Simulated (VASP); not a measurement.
The system is SiO2.

```
Si O
1.0
     4.91497    0.00000    0.00000
    -2.45748    4.25649    0.00000
     0.00000    0.00000    5.43130
Si O
3 6
Cartesian
  2.3047 0.0000 1.8104
  -1.1523 1.9959 3.6209
  1.3051 2.2606 0.0000
  2.7648 2.4969 4.7892
  3.2374 0.6137 2.9788
  1.3702 1.1459 1.1683
  -1.0873 3.1105 2.4525
  0.7800 3.6428 0.6421
  0.3073 1.7596 4.2630
```

The cell comes from a database or a generator and needn't be the stable form of this composition.

| Quantity | Value |
| --- | --- |
| Program | VASP 6.6.1 |
| Task | relaxation of cell and atoms |
| Functional | PBE |
| Dispersion | D3(BJ) |
| Potentials or basis | VASP PAW PBE potentials, release 64 (Si, O) |
| Cutoff | 600 eV |
| k mesh | 6 × 6 × 4 |
| Occupations | gaussian, width 0.02 eV |
| Spin | no spin polarisation |

At the start: pressure 3.4 GPa; volume 12.63 Å³/atom.

Task: How do energy, volume and symmetry change on relaxing?

Result: Over 23 steps the energy falls by 3.2 meV/atom and the volume is 12.58 Å³/atom (-0.4 %); space group P3_121 (No. 152, to 0.05 Å).

The path:
| step | energy change (eV) | largest force (eV/Å) | pressure (GPa) | volume (Å³) |
| --- | --- | --- | --- | --- |
| 1 | 0.0000 | 0.2828 | 3.35 | 113.63 |
| 2 | 0.0231 | 0.2627 | -4.77 | 118.03 |
| 3 | -0.0232 | 0.0508 | -0.18 | 115.42 |
| 4 | -0.0232 | 0.0553 | -0.11 | 115.38 |
| 5 | -0.0240 | 0.0449 | -0.07 | 115.24 |
| 6 | -0.0249 | 0.0721 | 0.01 | 114.88 |
| 7 | -0.0251 | 0.0533 | -0.01 | 114.79 |
| 8 | -0.0252 | 0.0399 | 0.00 | 114.81 |
| 9 | -0.0254 | 0.0384 | -0.03 | 114.78 |
| 10 | -0.0259 | 0.0343 | -0.10 | 114.69 |
| 11 | -0.0268 | 0.0298 | -0.25 | 114.51 |
| 12 | -0.0274 | 0.0400 | -0.57 | 114.15 |
| 13 | -0.0275 | 0.0380 | -0.53 | 114.10 |
| 14 | -0.0279 | 0.0321 | -0.42 | 113.94 |
| 15 | -0.0283 | 0.0297 | -0.18 | 113.63 |
| 16 | -0.0283 | 0.0402 | 0.28 | 113.00 |
| 17 | -0.0285 | 0.0342 | 0.03 | 113.34 |
| 18 | -0.0285 | 0.0333 | 0.03 | 113.33 |
| 19 | -0.0287 | 0.0309 | 0.02 | 113.30 |
| 20 | -0.0289 | 0.0260 | 0.00 | 113.23 |
| 21 | -0.0290 | 0.0244 | 0.00 | 113.21 |
| 22 | -0.0290 | 0.0271 | 0.00 | 113.19 |
| 23 | -0.0290 | 0.0019 | 0.00 | 113.20 |

Final structure:
```cif
data_structure
_symmetry_space_group_name_H-M 'P 1'
_symmetry_Int_Tables_number 1
_cell_length_a 4.9118
_cell_length_b 4.9118
_cell_length_c 5.4178
_cell_angle_alpha 90.000
_cell_angle_beta 90.000
_cell_angle_gamma 120.000
_cell_volume 113.20
loop_
_atom_site_label
_atom_site_type_symbol
_atom_site_fract_x
_atom_site_fract_y
_atom_site_fract_z
_atom_site_occupancy
Si1 Si 0.46552 0.00000 0.33333 1
Si2 Si 0.00000 0.46552 0.66667 1
Si3 Si 0.53448 0.53448 0.00000 1
O1 O 0.86456 0.58981 0.88731 1
O2 O 0.72525 0.13544 0.55398 1
O3 O 0.41019 0.27475 0.22065 1
O4 O 0.13544 0.72525 0.44602 1
O5 O 0.58981 0.86456 0.11269 1
O6 O 0.27475 0.41019 0.77935 1
```

The PBE+D3(BJ) cell relaxation behind this (9 atoms in its input) needed 6.9 min on 4 MPI ranks of Intel Xeon Platinum 8259CL (Skylake/Cascade Lake). Command: `mpirun -np 4 vasp_std > vasp.out`. The host was shared with other jobs, which can slow a run.
